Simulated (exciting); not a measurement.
**Equation of state of BePd under PBEsol**

The structure is cubic, space group Pm-3m (No. 221). Conventional cell: a = 2.813 Å, b = 2.813 Å, c = 2.813 Å, α = 90.00°, β = 90.00°, γ = 90.00°. Pd (site symmetry m-3m) is surrounded by 8 Be at 2.44 Å. Be (site symmetry m-3m) has 8 Pd at 2.44 Å as nearest neighbours.

The cell was scaled at fixed shape and fractions and run with exciting, all-electron LAPW+lo, shipped species files, valence relativity iora*; PBEsol, k mesh 9 × 9 × 9 on the cell of 2 atoms, fermi-dirac occupations of 0.05 eV, no spin polarisation, no spin-orbit coupling. Energies are those that the program minimises, any entropy of the smearing included. For a metal such a mesh isn't converged to the digits shown.

```tsv
V (Å³/atom)	energy over the lowest row (meV/atom)
10.4618	14.82
10.6844	4.30
10.9070	0.00
11.1296	1.15
11.3522	?
11.5748	17.90
11.7974	32.53
```

**Question.** Fit the third-order Birch-Murnaghan form, give V0, B0 and B′, and predict the energy left open.

**Answer.** With y = (V0/V)^(2/3), E = E0 + (9 V0 B0/16) [(y - 1)³ B′ + (y - 1)² (6 - 4y)]. Least squares through the rows shown give V0 = 10.9678 Å³/atom, E0 = -0.22 meV, B0 = 190.1 GPa (1 eV/Å³ = 160.218 GPa) and B′ = 4.26, with a largest miss of 0.03 meV. At V = 11.3522 the form with these constants gives 7.30 meV; the run gave 7.23 meV an atom.
